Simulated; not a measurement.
# TlCl (P1): convergence with n extra bands

Aim: find how far n extra bands must go before the results for TlCl settle, at LDA. This setting moves, with any that are tied to it; all else stays.

Everything below comes from runs of the program. Logs are shortened: lines on timing, memory, paths and dates and some standing lists are left out, and cuts for length are marked.

### Step 1. The cell of the first run

The typed cell holds 2 atoms: a = 3.834 Å, b = 3.834 Å, c = 3.834 Å, α = 90.00°, β = 90.00°, γ = 90.00°.

The cell isn't the ideal one: atoms moved at random, drawn with an rms of 0.02 Å.

### Step 2. With n extra bands 1

input.yaml reads:

```yaml
crystal:
  lattice:
    - [3.834, 0.0, 0.0]
    - [0.0, 3.834, 0.0]
    - [0.0, 0.0, 3.834]
  atoms:
    - { symbol: Tl, position: [-0.003244, 0.001066, 0.003217] }
    - { symbol: Cl, position: [0.496334, 0.500341, 0.499669] }
kpoints:
  mp_grid: { grid: [4, 4, 4] }
scf:
  occupations: { method: fermi_dirac, width: 0.05 }
  n_extra_bands: 1
hamiltonian:
  xc: lda
  pseudopotentials: { kind: all_electron, lapw: { basis_error: 0.001 } }
output:
  forces: true
  stress: true
  eigenvalues: true
```

Potentials or basis: all-electron LAPW, scalar-relativistic.

Command:

```
dft run input.yaml --threads 1 --pin off --max-ram 3072MiB --backend cpu --events-out ev --progress --plain --runs-dir out
```

The program printed:

```text
Warning: RAYON_NUM_THREADS=1 ignored (pool sized by the plan → 1); use --threads N
LAPW: plane waves up to 6.196 Å⁻¹, error target 1.0e-3 eV per atom; small_component_spin mean_spin; Cl in spheres of 1.513 Å, 15 of its electrons in bands, Dirac shells []; Tl in spheres of 1.797 Å, 35 of its electrons in bands, Dirac shells [] (how accurate: hamiltonian.pseudopotentials.lapw.basis_error, Limitations)
scf.n_extra_bands = 1 over 25 filled bands (N_el = 50.0): the run solves 26 bands
Engine: dft, x86_64-unknown-linux-gnu
Pseudopotentials: kind: all_electron
Pseudopotential: Tl, LAPW, valence charge 35, lapw/all_electron/scalar/gaussian/Tl, Koelling and Harmon's equation, gaussian nucleus
Pseudopotential: Cl, LAPW, valence charge 15, lapw/all_electron/scalar/gaussian/Cl, Koelling and Harmon's equation, gaussian nucleus
Functional definition: SPW92
  exchange = slater_x
  correlation = pw_c
Crystal: 2 atoms, lattice volume = 56.358 Å³
Basis set: ecut = 146.25711363946633 eV, 251 PW (Γ), exchange–correlation at level 2
Bands: 26, of which v1, the nominal top of the filled ones, is band 25 counted from 1 (24 counted from 0)
Symmetry: 1 space group operations
Space group: P1 (ITA 1), of the structure as read, at distance tolerance 3.8e-5 Å
k-points: 36 of 64 (time reversal used)
Non-local potential: Tl, projectors of the file, none
Non-local potential: Cl, projectors of the file, none
Initial density: superposition of atomic densities (chi_scale 0.1, normalization cell, long waves kept (reshape's long-wave potential 0.01 eV rms))
Initial wavefunctions: plane waves of lowest kinetic energy (no species holds an atomic orbital)
Functional: x = slater, c = lda
iter 1 solved again at ethr=1.19e-3 eV; its pass at ethr=1.00e-1 eV (dr2=5.95e-1 eV) is discarded
SCF iter   1: F=—  HF=-563003.666744 eV  |F-HF|=—  |Δ(HF+E_count)|=         —  Δρ=1.99e-2  dr2=5.95e-1  ethr=1.19e-3  ⟨swp⟩=2.0  Hψ=5805  notcnv=0
preconditioner: auto → Resta (q_TF=auto, 2.674 Å⁻¹)  ε∞=5.1  [insulator: Δε(μ)=2.457 eV  Ē_g=10.898 eV  σ=0.050 eV  W_gap=1.00  n_scr=18 (ndim 8)  ℏωp=22.1 eV  f_vac=0.042  D(μ)=0.00/eV (n_scr^D=0)  ε∞_Penn≈5.1]
SCF iter   2: F=—  HF=-563003.331000 eV  |F-HF|=—  |Δ(HF+E_count)|=   3.36e-1  Δρ=8.72e-3  dr2=1.29e-1  ethr=1.19e-3  ⟨swp⟩=2.1  Hψ=2899  notcnv=0  defer=1
SCF iter   3: F=—  HF=-563003.311071 eV  |F-HF|=—  |Δ(HF+E_count)|=   1.99e-2  Δρ=6.65e-3  dr2=7.74e-2  ethr=2.58e-4  ⟨swp⟩=2.0  Hψ=2988  notcnv=0
iter 4 solved again at ethr=3.07e-6 eV; its pass at ethr=1.55e-4 eV (dr2=1.53e-3 eV) is discarded
SCF iter   4: F=—  HF=-563003.294569 eV  |F-HF|=—  |Δ(HF+E_count)|=   1.65e-2  Δρ=1.22e-3  dr2=1.53e-3  ethr=3.07e-6  ⟨swp⟩=2.0  Hψ=4828  notcnv=0
SCF iter   5: F=—  HF=-563003.293955 eV  |F-HF|=—  |Δ(HF+E_count)|=   6.14e-4  Δρ=4.83e-4  dr2=1.82e-4  ethr=3.06e-6  ⟨swp⟩=2.0  Hψ=3048  notcnv=0
SCF iter   6: F=—  HF=-563003.292647 eV  |F-HF|=—  |Δ(HF+E_count)|=   1.31e-3  Δρ=2.36e-4  dr2=5.92e-5  ethr=3.65e-7  ⟨swp⟩=2.0  Hψ=3048  notcnv=0
SCF iter   7: F=—  HF=-563003.292653 eV  |F-HF|=—  |Δ(HF+E_count)|=   5.31e-6  Δρ=8.98e-5  dr2=6.50e-6  ethr=1.18e-7  ⟨swp⟩=2.0  Hψ=3048  notcnv=0
SCF iter   8: F=—  HF=-563003.292653 eV  |F-HF|=—  |Δ(HF+E_count)|=   4.94e-7  Δρ=2.41e-5  dr2=5.72e-7  ethr=1.30e-8  ⟨swp⟩=2.0  Hψ=3048  notcnv=0
SCF iter   9: F=-563003.292653 eV  HF=-563003.292653 eV  |F-HF|=9.66e-9  |Δ(HF+E_count)|=   1.80e-7  Δρ=9.46e-6  dr2=4.47e-8  ethr=1.14e-9  ⟨swp⟩=2.0  Hψ=3048  notcnv=0
SCF 1 converged in 9 iterations: F = -563003.292653 eV  dr2 = 4.47e-8
SCF converged after 9 iterations
Free energy (F): -563003.292653 eV
Harris-Foulkes:  -563003.292653 eV  (|F-HF|=9.66e-9)
Internal energy: -563003.292653 eV  (E = F + TS)
E sigma→0 (E₀):  -563003.292653 eV
Fermi energy:    8.710851 eV
--- Per-component energies (eV) ---
  E_band       = -3532.332679
  E_kinetic    = 644600.574283
  E_xc         = -10786.767732
  E_electrostatic = -1196817.099204  (all electrons and nuclei)
  E_smearing   = -0.000000  (= −TS)
  E_closure    = 0.000000  (closes the sum)
  E_atoms      = -562996.363123  (free atoms, spherical and without spin; not in F)
  Σ components = -563003.292653   (vs F -563003.292653, Δ=0.00e0)
  Basis errors (estimates in eV, not in F): energy 2.5e-4 per atom: plane waves 2.3e-4 (1.2e-4 summed), levels above the bands 3.0e-15, relativity 4.8e-9, radial functions 2.0e-5, core shells 1.1e-9; eigenvalues (radial functions only) 5.3e-6; not estimated: angular momenta, meshes, grids; target (lapw.basis_error) 1.0e-3; muffin-tin radii Cl 1.513 Å, Tl 1.797 Å
--- Forces (eV/Å), atoms counted from 1 ---
  atom   1  Tl     0.00026257     0.00045120     0.00220814
  atom   2  Cl    -0.00026232    -0.00045085    -0.00220655
  max |Σ_I F_I| component: 1.59e-6 eV/Å
--- Stress (GPa, compression-positive) ---
       -3.046976       0.000029       0.000131
        0.000029      -3.046955       0.000221
        0.000131       0.000221      -3.046264
  P = ⅓ Tr σ = -3.0467 GPa (-30.467 kbar)
--- Band table (eV; the first three rows and the last of 36) ---
  k-point 0: bands = ["-235.8089", "-175.6956", "-175.6956", "-175.6956", "-117.3512", "-100.7458", "-100.7458", "-100.7458", "-100.7442", "-100.7442", "-100.7442", "-100.7423", "-62.4497", "-62.4497", "-62.4497", "-5.9007", "-2.1052", "-2.1052", "-1.8557", "-1.8557", "-1.8557", "3.0768", "6.2727", "6.2727", "6.2730", "15.3391"]
  k-point 1: bands = ["-235.8089", "-175.6956", "-175.6956", "-175.6956", "-117.3512", "-100.7458", "-100.7458", "-100.7458", "-100.7442", "-100.7442", "-100.7442", "-100.7423", "-62.4500", "-62.4497", "-62.4497", "-5.7719", "-2.0975", "-2.0160", "-1.8983", "-1.8983", "-1.8518", "2.6255", "6.4905", "6.4905", "6.7458", "12.0392"]
  k-point 2: bands = ["-235.8089", "-175.6956", "-175.6956", "-175.6956", "-117.3512", "-100.7458", "-100.7458", "-100.7458", "-100.7442", "-100.7442", "-100.7442", "-100.7423", "-62.4504", "-62.4496", "-62.4496", "-5.6336", "-2.0898", "-1.9400", "-1.9400", "-1.9342", "-1.8479", "2.2111", "6.7274", "6.7274", "7.7828", "9.6386"]
  k-point 35: bands = ["-235.8089", "-175.6956", "-175.6956", "-175.6956", "-117.3512", "-100.7458", "-100.7458", "-100.7458", "-100.7442", "-100.7442", "-100.7442", "-100.7423", "-62.4503", "-62.4503", "-62.4503", "-5.3200", "-2.0463", "-2.0463", "-2.0463", "-1.7781", "-1.7780", "5.4943", "5.7756", "5.7756", "5.7759", "10.1051"]
```

It took 21 s on 1 thread of Intel Xeon at 2.50GHz (Skylake/Cascade Lake), shared host; peak memory 0.3 GiB.

What came out:

| Property | Result |
| --- | --- |
| Free energy | -563003.2927 eV |
| Pressure | -3.0 GPa |
| Band gap on the k mesh | 1.86 eV, direct |

### Step 3. With n extra bands 2

Changes to input.yaml since step 2:

```diff
@@ -12,3 +12,3 @@
   occupations: { method: fermi_dirac, width: 0.05 }
-  n_extra_bands: 1
+  n_extra_bands: 2
 hamiltonian:
```

Potentials or basis: all-electron LAPW, scalar-relativistic.

Command:

```
dft run input.yaml --threads 1 --pin off --max-ram 3072MiB --backend cpu --events-out ev --progress --plain --runs-dir out
```

It took 22 s on 1 thread of Intel Xeon at 2.50GHz (Skylake/Cascade Lake), shared host; peak memory 0.3 GiB.

What came out:

| Quantity | Value |
| --- | --- |
| Free energy | -563003.2927 eV |
| Pressure | -3.0 GPa |
| Band gap on the k mesh | 1.86 eV, direct |

### Step 4. With n extra bands 4

Changes to input.yaml since step 3:

```diff
@@ -12,3 +12,3 @@
   occupations: { method: fermi_dirac, width: 0.05 }
-  n_extra_bands: 2
+  n_extra_bands: 4
 hamiltonian:
```

Command:

```
dft run input.yaml --threads 1 --pin off --max-ram 3072MiB --backend cpu --events-out ev --progress --plain --runs-dir out
```

Run time: 24 s. Hardware: 1 thread of Intel Xeon at 2.50GHz (Skylake/Cascade Lake), shared host; peak memory 0.3 GiB.

Results:

```yaml
Free_energy: -563003.2927 eV
Pressure: -3.0 GPa
Band_gap_on_the_k_mesh: 1.86 eV, direct
```

### Step 5. With n extra bands 8

Changes to input.yaml since step 4:

```diff
@@ -12,3 +12,3 @@
   occupations: { method: fermi_dirac, width: 0.05 }
-  n_extra_bands: 4
+  n_extra_bands: 8
 hamiltonian:
```

Command:

```
dft run input.yaml --threads 1 --pin off --max-ram 3072MiB --backend cpu --events-out ev --progress --plain --runs-dir out
```

Wall time 28 s (1 thread of Intel Xeon at 2.50GHz (Skylake/Cascade Lake), shared host); peak memory 0.31 GiB.

What came out:

```
Free energy            : -563003.2927 eV
Pressure               : -3.0 GPa
Band gap on the k mesh : 1.86 eV, direct
```

### Step 6. With n extra bands 16

Changes to input.yaml since step 5:

```diff
@@ -12,3 +12,3 @@
   occupations: { method: fermi_dirac, width: 0.05 }
-  n_extra_bands: 8
+  n_extra_bands: 16
 hamiltonian:
```

Potentials or basis: all-electron LAPW, scalar-relativistic.

Command:

```
dft run input.yaml --threads 1 --pin off --max-ram 3072MiB --backend cpu --events-out ev --progress --plain --runs-dir out
```

It took 32 s on 1 thread of Intel Xeon at 2.50GHz (Skylake/Cascade Lake), shared host; peak memory 0.32 GiB.

The run converged. Its results:

* Free energy: -563003.2927 eV
* Pressure: -3.0 GPa
* Band gap on the k mesh: 1.86 eV, direct

### Step 7. With n extra bands 32

Changes to input.yaml since step 6:

```diff
@@ -12,3 +12,3 @@
   occupations: { method: fermi_dirac, width: 0.05 }
-  n_extra_bands: 16
+  n_extra_bands: 32
 hamiltonian:
```

Command:

```
dft run input.yaml --threads 1 --pin off --max-ram 3072MiB --backend cpu --events-out ev --progress --plain --runs-dir out
```

Run time: 46 s. Hardware: 1 thread of Intel Xeon at 2.50GHz (Skylake/Cascade Lake), shared host; peak memory 0.36 GiB.

Results (log left out):

```
Free energy            : -563003.2927 eV
Pressure               : -3.0 GPa
Band gap on the k mesh : 1.86 eV, direct
```

### Step 8. Result

| n extra bands | energy less the tightest run, at zero smearing (meV/atom) | SCF cycles | CPU time (s) | peak memory (GiB) |
| --- | --- | --- | --- | --- |
| 1 | 0.01 | 9 | 21 | 0.3 |
| 2 | 0.01 | 9 | 22 | 0.3 |
| 4 | 0.00 | 9 | 24 | 0.3 |
| 8 | 0.00 | 9 | 27 | 0.31 |
| 16 | 0.00 | 8 | 32 | 0.32 |
| 32 | 0.00 | 7 | 46 | 0.36 |

Against the tightest run, the energy stays within 1 meV/atom from 1 on. The tightest run that finished is the yardstick and may itself not be fully converged.

Caveats: spin-orbit coupling is left out, which as a rule narrows the gap of such compounds by several tenths of an eV.
